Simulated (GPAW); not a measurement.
# LaAs (Fm-3m) in GPAW: convergence with plane-wave cutoff (eV)

Aim: find how far plane-wave cutoff (eV) must go before the results for LaAs settle, at r2SCAN. This setting moves, with any that are tied to it; all else stays.

All numbers are computed with GPAW 26.7.0; they aren't measurements. Logs are shortened: lines on timing, memory, paths and dates and some standing lists are left out, and cuts for length are marked. The log counts tension as positive stress, the text compression.

### Step 1. The crystal as given

Symmetry: Fm-3m, No. 225, cubic system. Conventional cell: a = 6.151 Å, b = 6.151 Å, c = 6.151 Å, α = 90.00°, β = 90.00°, γ = 90.00°. La (site symmetry m-3m) is surrounded by 6 As at 3.08 Å. As (site symmetry m-3m) is surrounded by 6 La at 3.08 Å.

### Step 2. With plane-wave cutoff (eV) 300

run.py

```python
from ase.dft.bandgap import bandgap
from ase.io import read, write
from ase.units import GPa
from gpaw import GPAW, PW

atoms = read('POSCAR')

calc = GPAW(mode=PW(300),
            xc='MGGA_X_R2SCAN+MGGA_C_R2SCAN',
            kpts={'size': (8, 8, 8), 'gamma': True},
            occupations={'name': 'fermi-dirac', 'width': 0.05},
            nbands=20,
            convergence={'density': 1e-05, 'energy': 1e-05},
            maxiter=100,
            txt='gpaw.txt')
atoms.calc = calc
energy = atoms.get_potential_energy()
forces = atoms.get_forces()
stress = atoms.get_stress()
calc.write('gs.gpw')
write('result.traj', atoms)
print(f'Energy: {energy:.6f} eV')
print('Forces (eV/A):')
print(forces.round(4))
print('Stress (GPa):', (stress / GPa).round(3))
print('Fermi level:', round(calc.get_fermi_level(), 4), 'eV')
print(f'Gap: {bandgap(calc)[0]:.4f} eV, direct: {bandgap(calc, direct=True)[0]:.4f} eV')
```

POSCAR

```
LaAs
1.0
    0.0000000000      3.0755000000      3.0755000000
    3.0755000000      0.0000000000      3.0755000000
    3.0755000000      3.0755000000      0.0000000000
La As
1 1
Direct
    0.5000000000      0.5000000000      0.5000000000
    0.0000000000      0.0000000000      0.0000000000
```

Potentials or basis: GPAW PAW data sets (gpaw-data 1.2.1), pw.

Command:

```
$ OMP_NUM_THREADS=1 python run.py
```

It took 55 s on 1 thread of Arm Neoverse V1, shared host; peak memory 0.94 GiB.

Results:

- Free energy: -36.2837 eV
- Pressure: 1.6 GPa
- Band gap on the k mesh: none (metal or under the smearing width)

### Step 3. With plane-wave cutoff (eV) 350

Edit run.py of step 2 so:

```diff
@@ -7,3 +7,3 @@
 
-calc = GPAW(mode=PW(300),
+calc = GPAW(mode=PW(350),
             xc='MGGA_X_R2SCAN+MGGA_C_R2SCAN',
```

POSCAR is that of step 2.

Potentials or basis: GPAW PAW data sets (gpaw-data 1.2.1), pw.

Command:

```
$ OMP_NUM_THREADS=1 python run.py
```

Wall time 45 s (1 thread of Arm Neoverse V1, shared host); peak memory 0.95 GiB.

Results:

```
Free energy            : -36.2941 eV
Pressure               : 1.8 GPa
Band gap on the k mesh : none (metal or under the smearing width)
```

### Step 4. With plane-wave cutoff (eV) 400

Edit run.py of step 3 so:

```diff
@@ -7,3 +7,3 @@
 
-calc = GPAW(mode=PW(350),
+calc = GPAW(mode=PW(400),
             xc='MGGA_X_R2SCAN+MGGA_C_R2SCAN',
```

POSCAR is that of step 3.

Command:

```
$ OMP_NUM_THREADS=1 python run.py
```

Run time: 82 s. Hardware: 1 thread of Arm Neoverse V1, shared host; peak memory 0.95 GiB.

Results:

```
Free energy            : -36.2960 eV
Pressure               : 1.8 GPa
Band gap on the k mesh : none (metal or under the smearing width)
```

### Step 5. With plane-wave cutoff (eV) 500

Edit run.py of step 4 so:

```diff
@@ -7,3 +7,3 @@
 
-calc = GPAW(mode=PW(400),
+calc = GPAW(mode=PW(500),
             xc='MGGA_X_R2SCAN+MGGA_C_R2SCAN',
```

POSCAR is that of step 4.

Command:

```
$ OMP_NUM_THREADS=1 python run.py
```

Wall time 1.7 min (1 thread of Arm Neoverse V1, shared host); peak memory 0.97 GiB.

What came out:

```yaml
Free_energy: -36.3026 eV
Pressure: 1.8 GPa
Band_gap_on_the_k_mesh: none (metal or under the smearing width)
```

### Step 6. With plane-wave cutoff (eV) 600

Edit run.py of step 5 so:

```diff
@@ -7,3 +7,3 @@
 
-calc = GPAW(mode=PW(500),
+calc = GPAW(mode=PW(600),
             xc='MGGA_X_R2SCAN+MGGA_C_R2SCAN',
```

POSCAR is that of step 5.

Potentials or basis: GPAW PAW data sets (gpaw-data 1.2.1), pw.

Command:

```
$ OMP_NUM_THREADS=1 python run.py
```

Run time: 98 s. Hardware: 1 thread of Arm Neoverse V1, shared host; peak memory 0.98 GiB.

The run converged. Its results:

```yaml
Free_energy: -36.3042 eV
Pressure: 1.9 GPa
Band_gap_on_the_k_mesh: none (metal or under the smearing width)
```

### Step 7. With plane-wave cutoff (eV) 700

Edit run.py of step 6 so:

```diff
@@ -7,3 +7,3 @@
 
-calc = GPAW(mode=PW(600),
+calc = GPAW(mode=PW(700),
             xc='MGGA_X_R2SCAN+MGGA_C_R2SCAN',
```

POSCAR is that of step 6.

Command:

```
$ OMP_NUM_THREADS=1 python run.py
```

It took 2.6 min on 1 thread of Arm Neoverse V1, shared host; peak memory 1 GiB.

The run converged. Its results:

* Free energy: -36.3046 eV
* Pressure: 1.9 GPa
* Band gap on the k mesh: none (metal or under the smearing width)

### Step 8. With plane-wave cutoff (eV) 800

Edit run.py of step 7 so:

```diff
@@ -7,3 +7,3 @@
 
-calc = GPAW(mode=PW(700),
+calc = GPAW(mode=PW(800),
             xc='MGGA_X_R2SCAN+MGGA_C_R2SCAN',
```

POSCAR is that of step 7.

Command:

```
$ OMP_NUM_THREADS=1 python run.py
```

It took 37 s on 1 thread of Arm Neoverse V1, shared host; peak memory 1 GiB.

The program failed during the run.

### Step 9. With plane-wave cutoff (eV) 1000

Edit run.py of step 8 so:

```diff
@@ -7,3 +7,3 @@
 
-calc = GPAW(mode=PW(800),
+calc = GPAW(mode=PW(1000),
             xc='MGGA_X_R2SCAN+MGGA_C_R2SCAN',
```

POSCAR is that of step 8.

Potentials or basis: GPAW PAW data sets (gpaw-data 1.2.1), pw.

Command:

```
$ OMP_NUM_THREADS=1 python run.py
```

It took 2.9 min on 1 thread of Arm Neoverse V1, shared host; peak memory 1.1 GiB.

The run converged. Its results:

```yaml
Free_energy: -36.3054 eV
Pressure: 1.9 GPa
Band_gap_on_the_k_mesh: none (metal or under the smearing width)
```

### Step 10. With plane-wave cutoff (eV) 1200

Edit run.py of step 9 so:

```diff
@@ -7,3 +7,3 @@
 
-calc = GPAW(mode=PW(1000),
+calc = GPAW(mode=PW(1200),
             xc='MGGA_X_R2SCAN+MGGA_C_R2SCAN',
```

POSCAR is that of step 9.

Potentials or basis: GPAW PAW data sets (gpaw-data 1.2.1), pw.

Command:

```
$ OMP_NUM_THREADS=1 python run.py
```

gpaw.txt:

```text
__  _  _
 | _ |_)|_||  |
 |__||  | ||/\| - 26.7.0

Input parameters:
  mode=PW(ecut=1200.0),
  convergence={'density': 1e-05, 'energy': 1e-05},
  kpts=MonkhorstPack(size=(8, 8, 8), gamma=True),
  maxiter=100,
  nbands=20,
  occupations=Occupations(name='fermi-dirac', width=0.05),
  xc=XC(name='MGGA_X_R2SCAN+MGGA_C_R2SCAN')

Diagonalizing LCAO Hamiltonian
Converting LCAO to pw mode

                La

       As

Atoms  # Å, Bohr magnetons
|   | symbol |        x |        y |        z |    initial magnetic moments |
|---|--------|----------|----------|----------|-----------------------------|
| 0 |     La | 3.075500 | 3.075500 | 3.075500 | ( 0.0000,  0.0000,  0.0000) |
| 1 |     As | 0.000000 | 0.000000 | 0.000000 | ( 0.0000,  0.0000,  0.0000) |

Unit cell  # Å
| periodic |        x |        y |        z |  lengths |    angles |
|----------|----------|----------|----------|----------|-----------|
|      yes | 0.000000 | 3.075500 | 3.075500 | 4.349414 | 60.000000 |
|      yes | 3.075500 | 0.000000 | 3.075500 | 4.349414 | 60.000000 |
|      yes | 3.075500 | 3.075500 | 0.000000 | 4.349414 | 60.000000 |

Number of symmetries: 48
Symmetry operations  # r_c * U_cc + t_c -> r_c
|    | kind |            matrix            |
|----|------|------------------------------|
|  0 |  σ   |  1, 0, 0,  1, 0,-1,  1,-1, 0 |
|  1 |  C2  |  1, 0, 0,  1,-1, 0,  1, 0,-1 |
|  2 |  E   |  1, 0, 0,  0, 1, 0,  0, 0, 1 |
|  3 |  σ   |  1, 0, 0,  0, 0, 1,  0, 1, 0 |
|  4 |  C4  |  1, 0,-1,  1, 0, 0,  1,-1, 0 |
|  5 |  S6  |  1, 0,-1,  1,-1, 0,  1, 0, 0 |
|  6 |  σ   |  1, 0,-1,  0, 1,-1,  0, 0,-1 |
|  7 |  C3  |  1, 0,-1,  0, 0,-1,  0, 1,-1 |
|  8 |  S6  |  1,-1, 0,  1, 0, 0,  1, 0,-1 |
|  9 |  C4  |  1,-1, 0,  1, 0,-1,  1, 0, 0 |
| 10 |  C3  |  1,-1, 0,  0,-1, 1,  0,-1, 0 |
| 11 |  σ   |  1,-1, 0,  0,-1, 0,  0,-1, 1 |
| 12 |  σ   |  0, 1, 0,  1, 0, 0,  0, 0, 1 |
| 13 |  C4  |  0, 1, 0,  0, 1,-1, -1, 1, 0 |
| 14 |  C3  |  0, 1, 0,  0, 0, 1,  1, 0, 0 |
| 15 |  S6  |  0, 1, 0, -1, 1, 0,  0, 1,-1 |
| 16 |  C2  |  0, 1,-1,  1, 0,-1,  0, 0,-1 |
| 17 |  σ   |  0, 1,-1,  0, 1, 0, -1, 1, 0 |
| 18 |  S4  |  0, 1,-1,  0, 0,-1,  1, 0,-1 |
| 19 |  C4  |  0, 1,-1, -1, 1, 0,  0, 1, 0 |
| 20 |  C3  |  0, 0, 1,  1, 0, 0,  0, 1, 0 |
| 21 |  σ   |  0, 0, 1,  0, 1, 0,  1, 0, 0 |
| 22 |  S6  |  0, 0, 1,  0,-1, 1, -1, 0, 1 |
| 23 |  C4  |  0, 0, 1, -1, 0, 1,  0,-1, 1 |
| 24 |  S4  |  0, 0,-1,  1, 0,-1,  0, 1,-1 |
| 25 |  C3  |  0, 0,-1,  0, 1,-1,  1, 0,-1 |
| 26 |  C2  |  0, 0,-1,  0,-1, 0, -1, 0, 0 |
| 27 |  S6  |  0, 0,-1, -1, 0, 0,  0,-1, 0 |
| 28 |  S4  |  0,-1, 1,  1,-1, 0,  0,-1, 0 |
| 29 |  C4  |  0,-1, 1,  0, 0, 1, -1, 0, 1 |
| 30 |  C2  |  0,-1, 1,  0,-1, 0,  1,-1, 0 |
| 31 |  σ   |  0,-1, 1, -1, 0, 1,  0, 0, 1 |
| 32 |  C3  |  0,-1, 0,  1,-1, 0,  0,-1, 1 |
| 33 |  S6  |  0,-1, 0,  0, 0,-1, -1, 0, 0 |
| 34 |  S4  |  0,-1, 0,  0,-1, 1,  1,-1, 0 |
| 35 |  C2  |  0,-1, 0, -1, 0, 0,  0, 0,-1 |
| 36 |  C2  | -1, 1, 0,  0, 1, 0,  0, 1,-1 |
| 37 |  S6  | -1, 1, 0,  0, 1,-1,  0, 1, 0 |
| 38 |  S4  | -1, 1, 0, -1, 0, 1, -1, 0, 0 |
| 39 |  C3  | -1, 1, 0, -1, 0, 0, -1, 0, 1 |
| 40 |  S6  | -1, 0, 1,  0, 0, 1,  0,-1, 1 |
| 41 |  C2  | -1, 0, 1,  0,-1, 1,  0, 0, 1 |
| 42 |  C3  | -1, 0, 1, -1, 1, 0, -1, 0, 0 |
| 43 |  S4  | -1, 0, 1, -1, 0, 0, -1, 1, 0 |
| 44 |  C2  | -1, 0, 0,  0, 0,-1,  0,-1, 0 |
| 45 |  i   | -1, 0, 0,  0,-1, 0,  0, 0,-1 |
| 46 |  σ   | -1, 0, 0, -1, 1, 0, -1, 0, 1 |
| 47 |  C2  | -1, 0, 0, -1, 0, 1, -1, 1, 0 |

BZ-sampling:
  Number of BZ points: 512
  Number of IBZ points: 29

  Monkhorst-Pack size: [8, 8, 8]
  Monkhorst-Pack shift: [0.0625, 0.0625, 0.0625]

K-points  # in reciprocal-cell coordinates
|     |                                coordinates |     weight |
|-----|--------------------------------------------|------------|
|   0 | (  0.00000000,   0.00000000,   0.00000000) | 0.00195312 |
|   1 | (  0.12500000,   0.12500000,   0.00000000) | 0.01171875 |
|   2 | (  0.12500000,   0.12500000,   0.12500000) | 0.01562500 |
|   3 | (  0.25000000,   0.12500000,   0.12500000) | 0.02343750 |
|   4 | (  0.25000000,   0.25000000,   0.00000000) | 0.01171875 |
|   5 | (  0.25000000,   0.25000000,   0.12500000) | 0.04687500 |
|   6 | (  0.25000000,   0.25000000,   0.25000000) | 0.01562500 |
|   7 | (  0.37500000,   0.25000000,  -0.37500000) | 0.04687500 |
|   8 | (  0.37500000,   0.25000000,   0.12500000) | 0.04687500 |
|   9 | (  0.37500000,   0.25000000,   0.25000000) | 0.04687500 |
| ... |                                            |            |
|  28 | (  0.50000000,   0.50000000,   0.50000000) | 0.00781250 |

Plane wave coefficients: 5577
Cutoff: 1200.0 eV

Spin-components: 1 (collinear spins)
Bands:           20
Projectors:      13
Spin-degeneracy: 2
Datatype:        complex128

Parallelization:
  kpt:    1
  domain: 1
  band:   1

Density:
  Valence electrons: 16.0
  Components: 1
  Grid points: [35 35 35]
  Charge: 0.0  # |e|

Potential:
  Grid points: [35 35 35]

species:
  La:
    name:    Lanthanum
    Z:       57.0
    valence: 11
    core:    46
    charge:  0.0  # [|e|]
    compensation charges:
      type: gauss
      rc: 0.35  # [Å]
      lmax: 2
    cutoffs:
      filter: 1.17  # [Å]
      core: 2.19  # [Å]
    projectors
    | kind |    occ | energy [eV] | rcut [Å] |
    |------|--------|-------------|----------|
    |   5s |  2.000 |     -38.923 |    1.164 |
    |   6s |  2.000 |      -3.679 |    1.164 |
    |   5p |  6.000 |     -22.400 |    1.164 |
    |   6p |  0.000 |      -1.352 |    1.164 |
    |   5d |  1.000 |      -3.090 |    1.164 |
    |   4f |  0.000 |      -4.340 |    1.164 |
    |    d |        |      24.122 |    1.164 |
    |    f |        |      22.872 |    1.164 |

    Using partial waves for La as LCAO basis

  As:
    name:    Arsenic
    Z:       33.0
    valence: 5
    core:    28
    charge:  0.0  # [|e|]
    compensation charges:
      type: gauss
      rc: 0.33  # [Å]
      lmax: 2
    cutoffs:
      filter: 1.87  # [Å]
      core: 2.96  # [Å]
    projectors
    | kind |    occ | energy [eV] | rcut [Å] |
    |------|--------|-------------|----------|
    |   4s |  2.000 |     -14.487 |    1.058 |
    |   4p |  3.000 |      -5.196 |    1.058 |
    |    s |        |      12.725 |    1.058 |
    |    p |        |      22.016 |    1.058 |
    |    d |        |       0.000 |    1.058 |

    Using partial waves for As as LCAO basis

Reference energy: -292616.096321  # eV

eigensolver:
  PPCG
  Converge bands: occupied
  niter=2

density mixing:
  MSR1-Mixer
  Pratt-step length: 0.05
  Maximum mixing coefficient: 0.75
  Old densities: 10
  SVD Regularization: 0.005
  Good broyden scale: 1.0
  Trust region scale: 1.0
  Backstep threshold: 4.0
  History deletion threshold: 6.0
  Fourier metric: weight=20.0, sigma=0.015

occupation numbers:
  Fermi-Dirac:
    width: 0.0500  # eV

poisson solver:
  ecut: 9600.0  # eV

xc functional:
  name: MGGA_X_R2SCAN+MGGA_C_R2SCAN with 2 nearest neighbor stencil

convergence criteria:
- Maximum integral of absolute [dens]ity change: 1e-05 electrons / valence electron
- Maximum [total energy] change in last 3 cyles: 1e-05 eV / valence electron
- Maximum integral of absolute [eigenst]ate change: 4e-08 eV^2 / valence electron
maximum number of iterations: 100

SCF iterations
|iter     | |      energy | eigst |  dens |
|---------|-|-------------|-------|-------|
|iter:   1| |  -41.081406 | -0.87 |       |
|iter:   2| |  -36.517654 | -1.69 | -1.04 |
|iter:   3| |-3838288.921943 | +5.62 | -1.02 |
|iter:   4| |  -10.710568 | +1.39 | +2.28 |
|iter:   5| |  -36.029196 | +1.38 | -0.27 |
|iter:   6| |  -36.366818 | -0.25 | -1.23 |
|iter:   7| |  -36.322934 | -2.44 | -1.65 |
|iter:   8| |  -36.312702 | -2.17 | -1.84 |
|iter:   9| |  -36.309342 | -3.64 | -2.08 |
|iter:  10| |  -36.305238 | -3.69 | -2.20 |
|iter:  11| |  -36.305178 | -5.00 | -2.80 |
|iter:  12| |  -36.305104c| -5.22 | -2.96 |
|iter:  13| |  -36.305099c| -5.87 | -3.52 |
|iter:  14| |  -36.305099c| -7.50c| -4.18 |
|iter:  15| |  -36.305099c| -7.56c| -4.84 |
|iter:  16| |  -36.305099c| -8.44c| -5.68c|

Converged in 16 steps
Energy contributions relative to reference atoms: (reference = -292616.096321)

Energy contributions:
  Kinetic:           9.977663
  Coulomb:          -7.552359
  Zero:             -1.063549
  External:          0.000000
  Xc:              -37.666292
  Entropy:          -0.001124
  Spinorbit:         0.000000
  ----------------------------
  Free energy:     -36.305661
  Extrapolated:    -36.305099

dipole moment: (-20.312370, -20.312370, -20.312370)  # |e|*Ang

Fermi level: 7.778
Eigenvalues  # (at kpt = [0.000, 0.000, 0.000])
| band index |      eig [eV] | occ [0-2] |
|------------|---------------|-----------|
|          0 |       -25.443 |     2.000 |
|          1 |        -8.575 |     2.000 |
|          2 |        -8.575 |     2.000 |
|          3 |        -8.575 |     2.000 |
|          4 |        -2.570 |     2.000 |
|          5 |         7.778 |     0.994 |
|          6 |         7.778 |     0.994 |
|          7 |         7.778 |     0.994 |
|          8 |         9.604 |     0.000 |
|          9 |         9.604 |     0.000 |
|         10 |         9.604 |     0.000 |
|         11 |        10.442 |     0.000 |
|         12 |        10.442 |     0.000 |
|        ... |               |           |
|         19 |        12.005 |     0.000 |

No gap
No difference between direct/indirect transitions

Forces  # eV/Ang
|       x |        y |       z |
|---------|----------|---------|
| 0.00000 | -0.00000 | 0.00000 |  # La   0
| 0.00000 |  0.00000 | 0.00000 |  # As   1

Stress tensor  # eV/Ang^3
|         x |         y |         z |
|-----------|-----------|-----------|
| -0.011580 |  0.000000 |  0.000000 |
|  0.000000 | -0.011580 | -0.000000 |
|  0.000000 | -0.000000 | -0.011580 |

# Writing to gs.gpw (mode='')
```

Run time: 5.8 min. Hardware: 1 thread of Arm Neoverse V1, shared host; peak memory 1.1 GiB.

Results:

| Quantity | Value |
| --- | --- |
| Free energy | -36.3057 eV |
| Pressure | 1.9 GPa |
| Band gap on the k mesh | none (metal or under the smearing width) |

### Step 11. Summary

| plane-wave cutoff (eV) | energy less the tightest run, at zero smearing (meV/atom) | pressure (GPa) | SCF cycles | CPU time (s) | peak memory (GiB) |
| --- | --- | --- | --- | --- | --- |
| 300 | 10.98 | 1.60 | 15 | 55 | 0.94 |
| 350 | 5.80 | 1.84 | 15 | 45 | 0.95 |
| 400 | 4.83 | 1.82 | 15 | 82 | 0.95 |
| 500 | 1.52 | 1.82 | 16 | 100 | 0.97 |
| 600 | 0.75 | 1.85 | 16 | 98 | 0.98 |
| 700 | 0.53 | 1.85 | 16 | 150 | 1 |
| 800 | crashed | - | - | - | - |
| 1000 | 0.12 | 1.85 | 16 | 170 | 1.1 |
| 1200 | 0.00 | 1.86 | 16 | 350 | 1.1 |

Against the tightest run, the energy stays within 1 meV/atom from 600 on; the pressure stays within 0.1 GPa from 350 on. The tightest run that finished is the yardstick and may itself not be fully converged.

Caveats: one-centre terms of the f shell are cut off; the PAW data sets were made with another functional, which shifts forces and pressure a little.
